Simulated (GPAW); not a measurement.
MnO:

```
Mn O
1.0
     0.00000    2.22391    2.22391
     2.22391    0.00000    2.22391
     2.22391    2.22391    0.00000
Mn O
1 1
Cartesian
  0.0000 0.0000 0.0000
  2.2239 2.2239 2.2239
```

The cell is a database's computed one.

| Property | Result |
| --- | --- |
| Program | GPAW 26.7.0 |
| Task | relaxation of cell and atoms |
| Functional | PBEsol |
| Dispersion | D4 |
| Potentials or basis | PAW data sets generated in the run's folder for this functional |
| Cutoff | 800 eV |
| Basis | pw |
| k mesh | 9 × 9 × 9 |
| Occupations | fermi-dirac, width 0.05 eV |
| Spin | collinear spin, ferromagnetic start |
| Starting moments | [4.0, 0.0] μB |

At the start: pressure -8.3 GPa; volume 11.00 Å³/atom.

**Question.** Where does the relaxation end?

**Answer.** Over 11 steps the energy falls by 17.3 meV/atom and the volume is 10.44 Å³/atom (-5.0 %); space group Fm-3m (No. 225, to 0.05 Å); moment 4.59 μB per cell.

Step by step:
```csv
step,energy change (eV),largest force (eV/Å),pressure (GPa),volume (Å³)
1,0.0000,0.0000,-8.27,22.00
2,-0.0122,0.0000,-7.00,21.73
3,0.0715,0.0000,1.60,20.42
4,0.0691,0.0000,0.39,20.65
5,0.0686,0.0000,2.36,20.72
6,0.0021,0.0000,289.60,20.81
7,-0.0347,0.0000,-1.30,20.90
8,-0.0347,0.0000,-1.27,20.90
9,-0.0346,0.0000,1.48,20.88
10,-0.0347,0.0000,-0.45,20.89
11,-0.0347,0.0000,-0.12,20.89
```

Final structure:
```xyz
2
Lattice="0.0000 2.1859 2.1859 2.1859 0.0000 2.1859 2.1859 2.1859 0.0000" Properties=species:S:1:pos:R:3 pbc="T T T"
Mn    0.0000    0.0000    0.0000
O     2.1859    2.1859    2.1859
```

Caveat: each step starts from the last one's moments, so a moment once lost doesn't come back; the real-space grid changes only in steps as the cell moves; a cell with one magnetic atom can't hold antiferromagnetic order, which such compounds often take; pairwise dispersion overbinds metals, which lowers pressure and volume.

The PBEsol+D4 cell relaxation behind this (2 atoms in its input) needed 14 min (wall time) on one thread of Arm Neoverse V1. The host was shared with other jobs.
